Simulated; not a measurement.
## How much do the gradients of BN with Fe replacing B depend on the method?

Cell: a supercell of BN (zinc blende type, F-43m) built from an entry of the Crystallography Open Database (COD), with the ions relaxed around the defect (PBE).

```
Fe B N
1.0
     0.00000    5.42250    5.42250
     5.42250    0.00000    5.42250
     5.42250    5.42250    0.00000
Fe B N
1 26 27
Direct
  0.00000 0.00000 0.00000
  0.00207 0.00207 0.33307
  0.00207 0.00207 0.66279
  0.00207 0.33307 0.00207
  0.00055 0.33315 0.33315
  0.00207 0.33307 0.66279
  0.00207 0.66279 0.00207
  0.00207 0.66279 0.33307
  0.00097 0.66634 0.66634
  0.33307 0.00207 0.00207
  0.33315 0.00055 0.33315
  0.33307 0.00207 0.66279
  0.33315 0.33315 0.00055
  0.33315 0.33315 0.33315
  0.33307 0.33307 0.66693
  0.33307 0.66279 0.00207
  0.33307 0.66693 0.33307
  0.33307 0.66693 0.66693
  0.66279 0.00207 0.00207
  0.66279 0.00207 0.33307
  0.66634 0.00097 0.66634
  0.66279 0.33307 0.00207
  0.66693 0.33307 0.33307
  0.66693 0.33307 0.66693
  0.66634 0.66634 0.00097
  0.66693 0.66693 0.33307
  0.66634 0.66634 0.66634
  0.09499 0.09499 0.09499
  0.08300 0.08300 0.41700
  0.09499 0.09499 0.71504
  0.08300 0.41700 0.08300
  0.08300 0.41700 0.41700
  0.08408 0.41628 0.74982
  0.09499 0.71504 0.09499
  0.08408 0.74982 0.41628
  0.08408 0.74982 0.74982
  0.41700 0.08300 0.08300
  0.41700 0.08300 0.41700
  0.41628 0.08408 0.74982
  0.41700 0.41700 0.08300
  0.41668 0.41668 0.41668
  0.41668 0.41668 0.74997
  0.41628 0.74982 0.08408
  0.41668 0.74997 0.41668
  0.41628 0.74982 0.74982
  0.71504 0.09499 0.09499
  0.74982 0.08408 0.41628
  0.74982 0.08408 0.74982
  0.74982 0.41628 0.08408
  0.74997 0.41668 0.41668
  0.74982 0.41628 0.74982
  0.74982 0.74982 0.08408
  0.74982 0.74982 0.41628
  0.75000 0.75000 0.75000
```

Atoms are numbered from 1 in the order listed; like atoms form one site, named after its first atom.

First run. Level of theory: DFT, PBE, plane waves and PAW, scalar-relativistic, collinear spin, 420 eV cutoff, Γ-centred 3×3×3 k-points, Fermi–Dirac smearing 0.01 eV, cell charge -1. Start moments as typed (μB): 4 on each Fe, none on the rest.

```
site  atom  V_zz (10²¹ V/m²)     η  m (μB)
  Fe     1              0.00     –    1.16
  B2     2              0.41  0.89    0.00
  B4     4              0.41  0.89    0.00
  B5     5             0.074  0.00    0.00
  B9     9             0.039  0.00    0.00
 B15    15            -0.096  0.74    0.00
 B17    17            -0.096  0.74    0.00
 N28    28             -3.60  0.00    0.02
 N29    29             -1.30  0.16    0.01
 N31    31             -1.30  0.16    0.01
 N33    33             -0.17  0.03    0.00
 N35    35             -0.17  0.03    0.00
 N41    41             0.044  0.00    0.00
```

Second run. The same atoms and settings, except that a Hubbard term is added (U = 4.0 eV on Fe d).

**Question.** What does the second run give?

**Answer.** 

```csv
site,atom,V_zz,η,change of V_zz,m (μB)
Fe,1,18.88,0.00,+18.88,2.69
B2,2,0.44,0.87,+0.03,0.00
B4,4,0.41,0.77,0.00,0.01
B5,5,0.092,0.10,+0.02,0.00
B9,9,0.052,0.12,+0.01,0.00
B15,15,-0.089,0.78,+0.01,0.00
B17,17,-0.087,0.74,+0.01,0.00
N28,28,-5.30,0.05,-1.70,0.04
N29,29,-1.61,0.15,-0.31,0.01
N31,31,-1.49,0.15,-0.19,0.01
N33,33,-0.14,0.64,+0.03,0.00
N35,35,-0.14,0.76,+0.03,0.00
N41,41,0.009,0.44,-0.03,0.00
```

The largest change of V_zz is on Fe, from 0.00 to 18.88. In per cent, |V_zz| changes by +47 on N (all sites that start above 2). Where |V_zz| stays above 0.1, η moves most on N35, from 0.03 to 0.76. Sites with |V_zz| of 0.02 or less aren't listed. The absolute magnetisation of the cell goes from 2.0 to 4.0 μB. Isomer shifts (Fe against α-Fe, from the density at the nucleus and a line fitted to measured compounds for each functional; the lines scatter by about 0.1 mm/s, so smaller changes between functionals mean little): Fe -0.06 → -0.10 mm/s. The first run finds no gap above 0.1 eV, the second does.

The defect repeats with the cell of 54 atoms, so it feels its images: sites between two images don't show the values beside a lone defect, and zeros or small values of η there can come from the images' arrangement. A uniform background compensates the cell's charge.
For the first run: The relaxation keeps the site symmetry -43m of the start, so the impurity can't leave its site; a distortion that would localise the partly filled state isn't explored. The defect cell has no gap above 0.1 eV on its mesh, so the values can hang on the smearing and the k-mesh. The cell keeps the host's lattice, where the PBE pressure is 12 GPa (in a charged cell this depends on the convention for the mean potential). The run lost most of its start moments on Fe; a state with other moments may lie lower.
For the second run: The relaxation keeps the site symmetry -43m of the start, so the impurity can't leave its site; a start off the site could end lower. The electronic state that the run reached has lower symmetry than the atoms (orbital or charge order), so like atoms can differ and cubic sites can carry a gradient. With these PAW files V_zz is typically within 2 to 3 % of all-electron values, but misses above 10 % occur on Fe. The cell keeps the host's lattice, where the PBE+U pressure is 14 GPa (in a charged cell this depends on the convention for the mean potential).

Run times: of two timed runs behind this (inputs of 54 atoms), the shorter took 6.2 min of wall time and the longer 18 min, on one thread of Arm Neoverse V2. Launch command: `dft run input.yaml --threads 1 --pin off --max-ram 3072MiB --backend cpu --events-out ev --progress --plain --runs-dir out`. The machines were shared with other jobs. The program was a development build.
